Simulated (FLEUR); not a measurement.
# AlAs (F-43m) in FLEUR: notebook

One crystal, AlAs, is run at these levels: PBE; tasks: equation of state.

All numbers are computed with FLEUR MaX-R8.1 (later development tree); they aren't measurements. Logs are shortened: lines on timing, memory, paths and dates and some standing lists are left out, and cuts for length are marked.

### 1 The structure

The structure is cubic, space group F-43m (No. 216). Conventional cell: a = 5.661 Å, b = 5.661 Å, c = 5.661 Å, α = 90.00°, β = 90.00°, γ = 90.00°. As (site symmetry -43m) is surrounded by 4 Al at 2.45 Å. Al (site symmetry -43m) has 4 As at 2.45 Å as nearest neighbours.

### 2 Equation of state, PBE, 21.31 Å³/atom (volume scaled by 0.94)

inp.xml

```xml
<?xml version="1.0" encoding="UTF-8" standalone="no"?>
<fleurInput fleurInputVersion="0.39">
   <comment>
      AlAs                                                                                                
   </comment>
   <calculationSetup>
      <cutoffs Kmax="5.03" Gmax="15.6" GmaxXC="15.6" numbands="0"/>
      <scfLoop itmax="60" minDistance="0.00001" maxIterBroyd="15" imix="Anderson" alpha="0.05" precondParam="0.0" spinf="2.0" sdNocoIR="T"/>
      <coreElectrons ctail="T" frcor="F" kcrel="0" coretail_lmax="0"/>
      <xcFunctional name="pbe" relativisticCorrections="F"/>
      <magnetism jspins="1"/>
      <soc l_soc="F" theta="0.0" phi="0.0" spav="F"/>
      <expertModes spex="0" secvar="F"/>
      <geometryOptimization l_f="F" forcealpha="1.0" forcemix="BFGS" epsdisp="0.0005" epsforce="0.0002"/>
      <ldaU l_linMix="F" mixParam="0.05" spinf="1.0"/>
   </calculationSetup>
   <cell>
      <bzIntegration valenceElectrons="32.0" mode="hist" fermiSmearingEnergy="0.00183747">
         <kPointListSelection listName="default-1"/>
         <!-- k-points included here -->
         <xi:include xmlns:xi="http://www.w3.org/2001/XInclude" href="kpts.xml"> </xi:include>
      </bzIntegration>
      <!-- symmetry operations included here -->
      <xi:include xmlns:xi="http://www.w3.org/2001/XInclude" href="sym.xml"> </xi:include>
      <bulkLattice scale="0.9795861087">
         <bravaisMatrix>
            <row-1>    0.0000000000000000     5.3486808230678395     5.3486808230678395</row-1>
            <row-2>    5.3486808230678395     0.0000000000000000     5.3486808230678395</row-2>
            <row-3>    5.3486808230678395     5.3486808230678395     0.0000000000000000</row-3>
         </bravaisMatrix>
      </bulkLattice>
   </cell>
   <atomSpecies>
      <species name="Arsenic (As)" element="As" atomicNumber="33">
         <mtSphere radius="2.21" gridPoints="753" logIncrement="0.016"/>
         <atomicCutoffs lmax="9" lnonsphr="7"/>
         <electronConfig flipSpins="F">
            <coreConfig>(1s1/2) (2s1/2) (2p1/2) (2p3/2) (3s1/2)</coreConfig>
            <valenceConfig>(3p1/2) (3p3/2) (4s1/2) (3d3/2) (3d5/2) (4p1/2) (4p3/2)</valenceConfig>
            <stateOccupation state="(4p1/2)" spinUp="0.500000" spinDown="0.500000"/>
            <stateOccupation state="(4p3/2)" spinUp="1.000000" spinDown="1.000000"/>
         </electronConfig>
         <energyParameters s="4" p="4" d="3" f="4"/>
         <lo type="SCLO" l="1" n="3" eDeriv="0"/>
         <lo type="SCLO" l="1" n="3" eDeriv="1"/>
         <lo type="HELO" l="2" n="4" eDeriv="0"/>
         <lo type="HELO" l="2" n="4" eDeriv="1"/>
         <lo type="SCLO" l="0" n="4" eDeriv="2"/>
         <lo type="SCLO" l="3" n="4" eDeriv="2"/>
      </species>
      <species name="Aluminum (Al)" element="Al" atomicNumber="13">
         <mtSphere radius="1.95" gridPoints="665" logIncrement="0.017"/>
         <atomicCutoffs lmax="8" lnonsphr="6"/>
         <electronConfig flipSpins="F">
            <coreConfig>(1s1/2)</coreConfig>
            <valenceConfig>(2s1/2) (2p1/2) (2p3/2) (3s1/2) (3p1/2) (3p3/2)</valenceConfig>
            <stateOccupation state="(3p1/2)" spinUp="0.166667" spinDown="0.166667"/>
            <stateOccupation state="(3p3/2)" spinUp="0.333333" spinDown="0.333333"/>
         </electronConfig>
         <energyParameters s="3" p="3" d="3" f="4"/>
         <lo type="SCLO" l="0" n="2" eDeriv="0"/>
         <lo type="SCLO" l="1" n="2" eDeriv="0"/>
         <lo type="SCLO" l="2" n="3" eDeriv="2"/>
         <lo type="SCLO" l="3" n="4" eDeriv="2"/>
      </species>
   </atomSpecies>
   <atomGroups>
      <atomGroup species="Arsenic (As)">
         <relPos label="                   1">-1.000/4.000 -1.000/4.000 -1.000/4.000</relPos>
         <force calculate="T" relaxXYZ="TTT"/>
      </atomGroup>
      <atomGroup species="Aluminum (Al)">
         <relPos label="                   2">.0000000000 .0000000000 .0000000000</relPos>
         <force calculate="T" relaxXYZ="TTT"/>
      </atomGroup>
   </atomGroups>
   <output dos="F" band="F" slice="F">
      <checks vchk="F" cdinf="F"/>
      <bandDOS minEnergy="-.5*Htr" maxEnergy="0.5*Htr" sigma="0.015" storeEVData="T"/>
      <vacuumDOS vacdos="F" integ="F" star="F" nstars="0" locx1="0.0" locy1="0.0" locx2="0.0" locy2="0.0" nstm="0" tworkf="0.0"/>
      <unfoldingBand unfoldBand="F" supercellX="1" supercellY="1" supercellZ="1"/>
      <plotting iplot="0" polar="F">
         <plot TwoD="T" vec1="  1.0  0.0  0.0" vec2="  0.0  1.0  0.0" vec3="  0.0  0.0  1.0" zero="  0.0  0.0  0.0" file="plot"/>
      </plotting>
      <chargeDensitySlicing numkpt="0" minEigenval="0.0" maxEigenval="0.0" nnne="0" pallst="F"/>
      <specialOutput eonly="F"/>
      <moessbauerParams electricFieldGradient="T" isomerShift="T" coreHyperfine="T" valenceHyperfine="T"/>
      <magneticCircularDichroism mcd="F" energyLo="-10.0" energyUp="0.0"/>
   </output>
  <!-- We include the file relax.xml here to enable relaxations (see documentation) -->
  <xi:include xmlns:xi="http://www.w3.org/2001/XInclude" href="relax.xml"> <xi:fallback/> </xi:include>
</fleurInput>
```

Potentials or basis: all-electron, FLAPW.

On the command line:

```sh
inpgen -f crystal.txt -profile fastHighL
# inp.xml edited to the form shown
fleur_MPI
```

Standard output:

```text
Welcome to FLEUR        (www.flapw.de)
      MaX-Release 8.1          (www.max-centre.eu)

 ========== k-point set info ==========
 Selected k-point list: default-1
 k-point list type: mesh
 8 x 8 x 8
 Number of k points: 29

 ------------Calculation Setup---------------------------
 Number of MPI-tasks      :            1
 Number of PE/node        :            1
 Number of OMP-threads    :            1
 Most efficient MPI parallelization for:
           1          29
 Additional eigenvalue parallelization possible
 Number of basis functions:          720
 Approximate size of matrices (H+S) per k-point:         0.015 GB
 --------------------------------------------------------
 Iteration:     1   Distance:       7.04608299 me/bohr^3
 Iteration:     2   Distance:       6.61805038 me/bohr^3
 Iteration:     3   Distance:       2.32284591 me/bohr^3
 Iteration:     4   Distance:       1.06633499 me/bohr^3
 Iteration:     5   Distance:       0.99978717 me/bohr^3
 Iteration:     6   Distance:       0.16794537 me/bohr^3
 Iteration:     7   Distance:       0.12092077 me/bohr^3
 Iteration:     8   Distance:       0.05082954 me/bohr^3
 Iteration:     9   Distance:       0.00751651 me/bohr^3
 Iteration:    10   Distance:       0.00436987 me/bohr^3
 Iteration:    11   Distance:       0.00073699 me/bohr^3
 Iteration:    12   Distance:       0.00056670 me/bohr^3
 Iteration:    13   Distance:       0.00015766 me/bohr^3
 Iteration:    14   Distance:       0.00001051 me/bohr^3
 Iteration:    15   Distance:       0.00000711 me/bohr^3

 ********************************************************************
 Run finished successfully
 Stop message:
   all done
 ********************************************************************
```

out.xml (last iteration):

```text
<iteration numberForCurrentRun="   15" overallNumber="   15">
         <energyParameters units="Htr">
            <atomicEP atomType="1" spin="1" branch="4s" branchLowest="-6.56" branchHighest="0.68" value="-0.2133332376"/>
            <atomicEP atomType="1" spin="1" branch="4p" branchLowest="-4.47" branchHighest="1.38" value="0.0414161918"/>
            <atomicEP atomType="1" spin="1" branch="3d" branchLowest="-9.99" branchHighest="-1.04" value="-1.0493712149"/>
            <atomicEP atomType="1" spin="1" branch="4f" branchLowest="-9.99" branchHighest="3.42" value="0.4205547524"/>
            <loAtomicEP atomType="1" spin="1" branch="3p" branchLowest="-47.45" branchHighest="-4.47" value="-4.4779421494"/>
            <loAtomicEP atomType="1" spin="1" branch="3p" branchLowest="-47.45" branchHighest="-4.47" value="-4.4779421494"/>
            <heloAtomicEP atomType="1" spin="1" branch="4d" branchLowest="1.89" branchHighest="1.89" value="1.8916770786"/>
            <heloAtomicEP atomType="1" spin="1" branch="4d" branchLowest="1.89" branchHighest="1.89" value="1.8916770786"/>
            <loAtomicEP atomType="1" spin="1" branch="4s" branchLowest="-6.56" branchHighest="0.68" value="-0.2133332376"/>
            <loAtomicEP atomType="1" spin="1" branch="4f" branchLowest="-9.99" branchHighest="3.42" value="0.4205574998"/>
            <atomicEP atomType="2" spin="1" branch="3s" branchLowest="-3.56" branchHighest="2.07" value="-0.0961837077"/>
            <atomicEP atomType="2" spin="1" branch="3p" branchLowest="-2.14" branchHighest="2.49" value="0.0436117733"/>
            <atomicEP atomType="2" spin="1" branch="3d" branchLowest="-9.99" branchHighest="2.55" value="0.2109152977"/>
            <atomicEP atomType="2" spin="1" branch="4f" branchLowest="-9.99" branchHighest="5.09" value="0.3746545737"/>
            <loAtomicEP atomType="2" spin="1" branch="2s" branchLowest="-55.12" branchHighest="-3.56" value="-3.5725856189"/>
            <loAtomicEP atomType="2" spin="1" branch="2p" branchLowest="-9.99" branchHighest="-2.14" value="-2.1564853532"/>
            <loAtomicEP atomType="2" spin="1" branch="3d" branchLowest="-9.99" branchHighest="2.55" value="0.2109161374"/>
            <loAtomicEP atomType="2" spin="1" branch="4f" branchLowest="-9.99" branchHighest="5.09" value="0.3746578102"/>
         </energyParameters>
         <eigenvalues>
            <eigenvaluesAt spin="1" ikpt="1" k_x="0.00000000" k_y="0.00000000" k_z="0.00000000">
                      -4.4753569154       -4.4753569154       -4.4753569154       -3.5725340895       -2.1562779564
                      -2.1562779564       -2.1562779564       -1.0600143265       -1.0600143265       -1.0600143265
                      -1.0595416979       -1.0595416979       -0.2453383746        0.2040222326        0.2040222326
                       0.2040222326        0.2978013093        0.3659595020        0.3659595020        0.3659595020
                       0.5411619104        0.5411619104        0.5433990249        0.6329637254        0.6329637254
            </eigenvaluesAt>
            <eigenvaluesAt spin="1" ikpt="2" k_x="0.00000000" k_y="0.00000000" k_z="0.12500000">
                      -4.4753569098       -4.4753569098       -4.4753569059       -3.5725339861       -2.1562790362
                      -2.1562780027       -2.1562780027       -1.0600125332       -1.0600076539       -1.0600076539
                      -1.0595406571       -1.0595406571       -0.2392656096        0.1512528641        0.1977506573
                       0.1977506573        0.3209530543        0.3769362493        0.3769362493        0.3850626376
                       0.5173536247        0.5173536247        0.5693522209        0.6141248071        0.6824962755
            </eigenvaluesAt>
            <eigenvaluesAt spin="1" ikpt="3" k_x="0.00000000" k_y="0.00000000" k_z="0.25000000">
                      -4.4753569558       -4.4753569047       -4.4753569047       -3.5725338326       -2.1562828288
                      -2.1562784577       -2.1562784577       -1.0600092302       -1.0599916639       -1.0599916639
                      -1.0595379476       -1.0595379476       -0.2223112016        0.0754741299        0.1854534624
                       0.1854534624        0.3100383622        0.3891895301        0.3891895301        0.4552984341
                       0.5140354660        0.5140354660        0.5572444826        0.6773251443        0.7728973974
[... 12 lines left out ...]
         <valenceDensity>
            <mtCharges spin="1">
               <mtCharge atomType="1" total="19.1688501" s="1.2543887" p="7.9059240" d="10.0040935" f="0.0032736"/>
               <mtCharge atomType="2" total="8.8387403" s="2.3954848" p="6.3777584" d="0.0601240" f="0.0045125"/>
            </mtCharges>
            <spinDependentCharge spin="1" total="32.0000000" interstitial="3.9924096" mtSpheres="28.0075904"/>
            <totalCharge value="32.0000000000"/>
         </valenceDensity>
         <coreStates atomType="     1" atomicNumber=" 33" spin="1" kinEnergy="   1996.3087961216" eigValSum="  -1266.5108708568" lostElectrons=" 0.000027">
            <state n="1" l="0" j="0.5" energy="-430.1225052603" weight="1.0000000000"/>
            <state n="2" l="0" j="0.5" energy="-54.1818735008" weight="1.0000000000"/>
            <state n="2" l="1" j="0.5" energy="-48.3606850036" weight="1.0000000000"/>
            <state n="2" l="1" j="1.5" energy="-47.0169475821" weight="2.0000000000"/>
            <state n="3" l="0" j="0.5" energy="-6.5564764995" weight="1.0000000000"/>
         </coreStates>
         <coreStates atomType="     2" atomicNumber=" 13" spin="1" kinEnergy="    159.3059542600" eigValSum="   -110.2434667611" lostElectrons=" 0.000000">
            <state n="1" l="0" j="0.5" energy="-55.1217333805" weight="1.0000000000"/>
         </coreStates>
         <allElectronCharges>
            <spinDependentCharge spin="1" total="46.0000000" interstitial="3.9924362" mtSpheres="42.0075638"/>
            <totalCharge value="45.9999999983"/>
         </allElectronCharges>
         <moessbauerParams unitsHFF="kG" unitsIS="e/bohr^3" unitsEFG="Htr/bohr^2">
            <coreIsomerShift atomType="1" isTotal="35757.40372">
               <shell n="1" l="0" isomerShift="31973.86743"/>
               <shell n="2" l="0" isomerShift="3247.90472"/>
               <shell n="2" l="1" isomerShift="30.58103"/>
               <shell n="3" l="0" isomerShift="505.05054"/>
            </coreIsomerShift>
            <coreIsomerShift atomType="2" isTotal="1403.13759">
               <shell n="1" l="0" isomerShift="1403.13759"/>
            </coreIsomerShift>
            <isomerShift atomType="1" nucleusRadius="0.0000996" averageDensity="35796.72806"/>
            <isomerShift atomType="2" nucleusRadius="0.0000708" averageDensity="1501.95220"/>
            <electricFieldGradient atomType="1" VXX="0.00000" VYY="0.00000" VZZ="0.00000" asymParam="0.00000">
            </electricFieldGradient>
            <electricFieldGradient atomType="2" VXX="0.00000" VYY="0.00000" VZZ="0.00000" asymParam="0.00000">
            </electricFieldGradient>
         </moessbauerParams>
         <totalEnergy                                    value="    -2503.9370718725" units="Htr">
            <sumOfEigenvalues                            value="    -1434.0725841063">
               <coreElectrons value="-1376.7543376178"/>
               <valenceElectrons value="-57.3182464885"/>
            </sumOfEigenvalues>
            <densityCoulombPotentialIntegral value="-3855.8127492625"/>
            <densityEffectivePotentialIntegral value="-3989.0540135714"/>
            <chargeDenXCDenIntegral value="-102.5543582298"/>
            <FockExchangeEnergyValence value="0.0000000000"/>
            <FockExchangeEnergyCore value="0.0000000000"/>
            <atomTypeDependentContributions atomType="1">
               <electronNucleiInteractionDifferentMTs value="2719.9881908489"/>
               <MadelungTerm value="-15.6673060706"/>
            </atomTypeDependentContributions>
            <atomTypeDependentContributions atomType="2">
               <electronNucleiInteractionDifferentMTs value="285.6907543205"/>
               <MadelungTerm value="-7.1115172364"/>
            </atomTypeDependentContributions>
            <tkbTimesEntropy value="0.0000000000"/>
            <freeEnergy value="-2503.9370718725"/>
            <extrapolationTo0K value="-2503.9370718725"/>
         </totalEnergy>
         <densityConvergence units="me/bohr^3">
            <chargeDensity spin="1" distance="0.0000071051"/>
         </densityConvergence>
      </iteration>
```

Wall time 2.5 min (1 thread of Arm Neoverse V2, shared host); peak memory 0.07 GiB.

What came out:

- Free energy: -68135.5988 eV
- Band gap on the k mesh: 1.33 eV, indirect (least direct gap 2.55 eV)
- Valence electrons inside the program's atomic spheres: As 19.17; Al 8.84 (radii As 2.21, Al 1.95 bohr)

### 3 Equation of state, PBE, 21.77 Å³/atom (volume scaled by 0.96)

Edit inp.xml of step 2 so:

```diff
@@ -24,3 +24,3 @@
       <xi:include xmlns:xi="http://www.w3.org/2001/XInclude" href="sym.xml"> </xi:include>
-      <bulkLattice scale="0.9795861087">
+      <bulkLattice scale="0.9864848297">
          <bravaisMatrix>
```

Potentials or basis: all-electron, FLAPW.

On the command line:

```sh
inpgen -f crystal.txt -profile fastHighL
# inp.xml edited to the form shown
fleur_MPI
```

Run time: 2.6 min. Hardware: 1 thread of Arm Neoverse V2, shared host; peak memory 0.07 GiB.

Results (log left out):

* Free energy: -68135.6385 eV
* Band gap on the k mesh: 1.37 eV, indirect (least direct gap 2.38 eV)
* Valence electrons inside the program's atomic spheres: As 19.15; Al 8.83 (radii As 2.21, Al 1.95 bohr)

### 4 Equation of state, PBE, 22.22 Å³/atom (volume scaled by 0.98)

Edit inp.xml of step 3 so:

```diff
@@ -24,3 +24,3 @@
       <xi:include xmlns:xi="http://www.w3.org/2001/XInclude" href="sym.xml"> </xi:include>
-      <bulkLattice scale="0.9864848297">
+      <bulkLattice scale="0.9932883884">
          <bravaisMatrix>
```

On the command line:

```sh
inpgen -f crystal.txt -profile fastHighL
# inp.xml edited to the form shown
fleur_MPI
```

It took 2.7 min on 1 thread of Arm Neoverse V2, shared host; peak memory 0.08 GiB.

The run converged. Its results:

* Free energy: -68135.6674 eV
* Band gap on the k mesh: 1.41 eV, indirect (least direct gap 2.21 eV)
* Valence electrons inside the program's atomic spheres: As 19.13; Al 8.81 (radii As 2.21, Al 1.95 bohr)

### 5 Equation of state, PBE, 22.67 Å³/atom

Edit inp.xml of step 4 so:

```diff
@@ -24,3 +24,3 @@
       <xi:include xmlns:xi="http://www.w3.org/2001/XInclude" href="sym.xml"> </xi:include>
-      <bulkLattice scale="0.9932883884">
+      <bulkLattice scale="1.0000000000">
          <bravaisMatrix>
```

On the command line:

```sh
inpgen -f crystal.txt -profile fastHighL
# inp.xml edited to the form shown
fleur_MPI
```

Wall time 2.8 min (1 thread of Arm Neoverse V2, shared host); peak memory 0.07 GiB.

It converged, with:

```yaml
Free_energy: -68135.6865 eV
Band_gap_on_the_k_mesh: 1.44 eV, indirect (least direct gap 2.05 eV)
Valence_electrons_inside_the_program's_atomic_spheres: As 19.11; Al 8.80 (radii As 2.21, Al 1.95 bohr)
```

### 6 Equation of state, PBE, 23.13 Å³/atom (volume scaled by 1.02)

Edit inp.xml of step 5 so:

```diff
@@ -24,3 +24,3 @@
       <xi:include xmlns:xi="http://www.w3.org/2001/XInclude" href="sym.xml"> </xi:include>
-      <bulkLattice scale="1.0000000000">
+      <bulkLattice scale="1.0066227096">
          <bravaisMatrix>
```

Potentials or basis: all-electron, FLAPW.

On the command line:

```sh
inpgen -f crystal.txt -profile fastHighL
# inp.xml edited to the form shown
fleur_MPI
```

It took 2.8 min on 1 thread of Arm Neoverse V2, shared host; peak memory 0.08 GiB.

It converged, with:

* Free energy: -68135.6968 eV
* Band gap on the k mesh: 1.48 eV, indirect (least direct gap 1.90 eV)
* Valence electrons inside the program's atomic spheres: As 19.09; Al 8.79 (radii As 2.21, Al 1.95 bohr)

### 7 Equation of state, PBE, 23.58 Å³/atom (volume scaled by 1.04)

Edit inp.xml of step 6 so:

```diff
@@ -24,3 +24,3 @@
       <xi:include xmlns:xi="http://www.w3.org/2001/XInclude" href="sym.xml"> </xi:include>
-      <bulkLattice scale="1.0066227096">
+      <bulkLattice scale="1.0131594038">
          <bravaisMatrix>
```

On the command line:

```sh
inpgen -f crystal.txt -profile fastHighL
# inp.xml edited to the form shown
fleur_MPI
```

Wall time 2.7 min (1 thread of Arm Neoverse V2, shared host); peak memory 0.08 GiB.

It converged, with:

```yaml
Free_energy: -68135.6991 eV
Band_gap_on_the_k_mesh: 1.51 eV, indirect (least direct gap 1.75 eV)
Valence_electrons_inside_the_program's_atomic_spheres: As 19.07; Al 8.78 (radii As 2.21, Al 1.95 bohr)
```

### 8 Equation of state, PBE, 24.04 Å³/atom (volume scaled by 1.06)

Edit inp.xml of step 7 so:

```diff
@@ -24,3 +24,3 @@
       <xi:include xmlns:xi="http://www.w3.org/2001/XInclude" href="sym.xml"> </xi:include>
-      <bulkLattice scale="1.0131594038">
+      <bulkLattice scale="1.0196128224">
          <bravaisMatrix>
```

On the command line:

```sh
inpgen -f crystal.txt -profile fastHighL
# inp.xml edited to the form shown
fleur_MPI
```

It took 2.9 min on 1 thread of Arm Neoverse V2, shared host; peak memory 0.08 GiB.

Results (log left out):

```
Free energy                                           : -68135.6943 eV
Band gap on the k mesh                                : 1.54 eV, indirect (least direct gap 1.60 eV)
Valence electrons inside the program's atomic spheres : As 19.06; Al 8.77 (radii As 2.21, Al 1.95 bohr)
```

### 9 Equation of state, PBE

Potentials or basis: all-electron, FLAPW.

No new run: the results of the series are fitted here.

Results:

- Equilibrium volume: 23.49 Å³/atom
- Bulk modulus: 67 GPa
- Pressure derivative of the bulk modulus: 4.3

Energy against volume, from the lowest point:
```
volume (Å³/atom)  energy (meV/atom)
          21.314              50.17
          21.768              30.31
          22.221              15.86
          22.675               6.29
          23.128               1.15
          23.582               0.00
          24.035               2.43
```

PBE usually gives volumes a little too large and moduli too small. Zero-point motion and thermal expansion aren't in these numbers.
